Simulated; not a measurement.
## Cr2C: equation of state with PBEsol

Cr2C:

```
Cr C
1.0
     2.81554    0.00000    0.00000
    -1.40777    2.43833    0.00000
     0.00000    0.00000    4.23092
Cr C
2 1
Direct
  0.33333 0.66667 0.75329
  0.66667 0.33333 0.24671
  0.00000 0.00000 0.50000
```

The cell comes from a database or a generator and needn't be the stable form of this composition.

```json
{
  "Program": "unnamed code",
  "Task": "equation of state",
  "Functional": "PBEsol",
  "Potentials or basis": "built-in PAW",
  "Cutoff": "420 eV",
  "Density cutoff": "1680 eV",
  "k mesh": "11 × 11 × 6",
  "Occupations": "fermi-dirac, width 0.05 eV",
  "Spin": "collinear spin, ferromagnetic start",
  "Starting moments": "[3.0, 3.0, 0.0] μB"
}
```

```
Equilibrium volume                        : 9.52 Å³/atom
Bulk modulus at fixed shape and positions : 313 GPa
Pressure derivative of the bulk modulus   : 4.2
```

Energy against volume, from the lowest point:
```csv
volume (Å³/atom),energy (meV/atom)
9.101,19.03
9.295,5.18
9.488,0.00
9.682,2.68
9.876,12.39
10.069,28.43
10.263,50.18
```

All runs of the series together: 34 s on 2 threads of AMD EPYC 7R43 64-Core Processor (Zen 3) (shared host).

Caveat: the cell was scaled at fixed shape and fractional positions, which overstates the stiffness of a crystal with free parameters, most of all of layers and chains.
